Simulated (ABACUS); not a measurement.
**GeSe under changes of volume**

One of the cells (22.151 Å³/atom); the others are scaled copies at fixed shape and fractional positions:

```xyz
2
Lattice="0.0000 2.8085 2.8085 2.8085 0.0000 2.8085 2.8085 2.8085 0.0000" Properties=species:S:1:pos:R:3 pbc="T T T"
Se    2.8085    2.8085    2.8085
Ge    0.0000    0.0000    0.0000
```

Measurements of this composition are mostly on another form, of space group No. 62.

* Program: ABACUS 3.10.1
* Functional: PBE
* Potentials or basis: PseudoDojo NC SR 0.4.1 PBE standard
* Cutoff: 1184 eV
* Density cutoff: 4735 eV
* Basis: plane waves
* k mesh: 8 × 8 × 8
* Occupations: fermi-dirac, width 0.05 eV
* Spin: no spin polarisation

| volume (Å³/atom) | energy over the lowest point (meV/atom) | pressure (GPa) | gap on the mesh (eV) |
| --- | --- | --- | --- |
| 20.822 | ? | ? | ? |
| 21.265 | 17.87 | 4.3 | 0.28 |
| 21.708 | 8.11 | 2.8 | 0.20 |
| 22.151 | 2.30 | 1.5 | 0.14 |
| 22.594 | 0.00 | 0.2 | 0.07 |
| 23.037 | 0.85 | -0.8 | 0.01 |
| 23.481 | 4.53 | -1.8 | 0.05 |

Task: What does the run at 20.822 Å³/atom give?

Result: Energy over the lowest point 32.03 meV/atom; pressure 6.0 GPa; gap on the mesh 0.35 eV.

Worked out: A Birch-Murnaghan fit of order 3 (a polynomial in V^(-2/3)) to the other rows has its minimum at 22.69 Å³/atom with B0 = V·E''(V) = 57 GPa and B' = 4.7. It gives 32.03 meV/atom at 20.822 Å³/atom, against the run's 32.03, and -dE/dV = 6.0 GPa, against 6.0.

Energies are extrapolated to zero smearing.

A mesh can miss the band edges. Spin-orbit coupling on Ge, Se is left out.

Time and hardware: 7 timed runs behind this (PBE equation of state; inputs of 2 atoms) took 6.5 to 9.6 s of wall time each (median 7.7 s), on 4 MPI ranks of Intel Xeon 6975P-C (Granite Rapids). Launch command: `OMP_NUM_THREADS=1 mpirun -np 4 abacus > log`. The hosts were shared with other jobs.
